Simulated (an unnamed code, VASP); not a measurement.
# InAs: VASP beside the unnamed code

```xyz
4
Lattice="4.3114 0.0000 0.0000 -2.1557 3.7338 0.0000 0.0000 0.0000 7.0888" Properties=species:S:1:pos:R:3 pbc="T T T"
In    0.0000    2.4892    0.0042
In    2.1557    1.2446    3.5486
As    0.0000    2.4892    2.6577
As    2.1557    1.2446    6.2021
```

Measurements of this composition are mostly on another form, of space group No. 216.

Alike in both runs: task band structure; functional PBE; k mesh 7 × 7 × 4; occupations fermi-dirac, width 0.05 eV; no spin polarisation.

|  | VASP | unnamed code |
| --- | --- | --- |
| version | VASP 6.6.1 | unnamed code |
| potentials or method | VASP PAW PBE potentials, release 64 (In_d, As) | unnamed-code PAW |
| plane-wave cutoff (eV) | 520 | 420 |
| valence electrons in the cell | 36 | 56 |

```tsv
	VASP	unnamed code	unnamed code less VASP
gap on the k mesh at the Fermi level (eV)	none	none	-
pressure (GPa)	2.0	2.0	-0.05
rms of the force components (eV/Å)	0.005	0.005	0.0000
```

Atom by atom the forces differ by 0.000 eV/Å (rms over components). A gap of «none» marks a metal or a gap that the smearing closes. The two sets of potentials don't hold the same shells in valence.

Caveats: spin-orbit coupling is left out, which moves the levels of the heavy elements; this crystal is a semiconductor, whose small gap the functional closes, so the metal is an error of the method.

Run times:

|  | VASP | unnamed code |
| --- | --- | --- |
| wall time | not given | 25 s |
| run on | 1 core | 2 threads |
| processor | Intel Xeon 6975P-C (Granite Rapids) | Intel Xeon at 2.5 GHz (Skylake/Cascade Lake) |
| launch command | `mpirun -np 1 vasp_std > vasp.out` | `dft run input.yaml --threads 2 --pin off --max-ram 5632MiB --backend cpu --events-out ev --progress --plain --runs-dir out` |

Each run was timed once on a shared host, so it is rough. A run may also have computed things that aren't shown. The unnamed code was a development build. These times show the scale of the cost.
